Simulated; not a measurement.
Single sheet of SnS2:

```xyz
3
Lattice="3.6647 0.0000 0.0000 -1.8324 3.1737 0.0000 0.0000 0.0000 31.9126" Properties=species:S:1:pos:R:3 pbc="T T F"
S     0.0000    2.1158   14.4721
Sn    0.0000    0.0000   15.9563
S     1.8324    1.0579   17.4405
```

Theory: DFT PBE+D3(BJ), scalar-relativistic, plane waves, PAW. Cutoff 420 eV; k points 12×12×1 on the computed 6-atom cell (Γ-centred); Gaussian smearing, width 0.02 eV; no spin polarisation. The sheet is isolated along c (Coulomb cut-off).

Two copies are stacked at this cell; shifts count in fractions of a and b, turns are about the origin, and heights relax. Binding counts from two free sheets, negative where bound; one atom of each layer keeps its place in the plane.

**Question.** What binding, spacing and gap does each stacking have?

**Answer.**
| stacking | binding (meV/Å²) | centre to centre (Å) | between outer atoms (Å) | gap (mesh and path) |
| --- | --- | --- | --- | --- |
| Upper layer shifted by (0, 0) | -19.1 | 5.83 | 2.86 | 1.52 eV |
| Upper layer shifted by (0.333, 0.667) | -11.7 | 6.61 | 3.64 | 1.49 eV |
| Upper layer shifted by (0.667, 0.333) | -17.7 | 5.96 | 3.00 | 1.34 eV |
| Upper layer shifted by (0.5, 0) | -13.8 | 6.35 | 3.38 | 1.44 eV |
| Upper layer turned by 180 degrees and shifted by (0, 0) | -11.5 | 6.63 | 3.66 | 1.46 eV |
| Upper layer turned by 180 degrees and shifted by (0.333, 0.667) | -18.9 | 5.84 | 2.87 | 1.44 eV |
| Upper layer turned by 180 degrees and shifted by (0.667, 0.333) | -18.9 | 5.84 | 2.87 | 1.44 eV |
| Upper layer turned by 180 degrees and shifted by (0.5, 0) | -17.1 | 6.00 | 3.04 | 1.33 eV |

Wall times, where recorded: PBE+D3(BJ) cell relaxation (2 runs, 3 atoms), 7 to 28 s each on 1 to 2 threads; PBE+D3(BJ) relaxation (8 runs, 6 atoms), 88 s to 4.5 min each on 2 threads. They ran on various Arm Neoverse and Intel Xeon processors. Launch command of the longest: `dft run input.yaml --threads 2 --pin off --max-ram 5120MiB --backend cpu --events-out ev --progress --plain --runs-dir out`. Each time covers all that its run computed. The hosts were shared with other jobs. The program was a development build.
